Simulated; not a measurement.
V2H (C2/m): electronic heat capacity and spin susceptibility from the density of states

The calculation used DFT PBE, scalar-relativistic, plane waves, PAW.

Settings: cutoff 420 eV, Γ-centred mesh 18×18×10 on the computed 3-atom cell, Gaussian smearing of 0.10 eV; no spin polarisation.

Relaxed cell: C2/m, a = 4.435 Å, b = 2.952 Å, c = 4.454 Å, α = 90.00°, β = 97.14°, γ = 90.00°, 3 atoms in the primitive cell. Whether it is the stable form of this composition wasn't checked.

The density of states at the Fermi level is 2.283 states/eV in the cell of 3 atoms (1 formula unit; both spins, tetrahedra on a 27×27×15 mesh).

Task: What Sommerfeld coefficient and Pauli susceptibility does this give?

Result: Per formula unit N(E_F) = 2.283 states/eV. γ = (π²/3) k_B² N(E_F) N_A = 2.357 mJ/(mol K²) per state/eV, so γ = 5.4 mJ/(mol K²), a mole of formula units. χ_P = μ_B² N(E_F) N_A = 3.23×10⁻⁵ emu/mol per state/eV gives 7.4×10⁻⁵ emu/mol. This is the bare band result: a measured γ of the same phase is as a rule larger by a factor 1 + λ from phonons and spin fluctuations, the spin part of χ is larger by the Stoner factor, and a measured χ also holds orbital and core terms. N(E_F) at one energy is sensitive to the mesh where the density of states has sharp peaks.

A ferromagnetic start lost its moments in a first run, so spin was left out; other magnetic orders weren't tried.

Run time: the PBE single point behind this (3 atoms in its input) took 74 s of wall time on one thread (processor not recorded). The program was a development build.
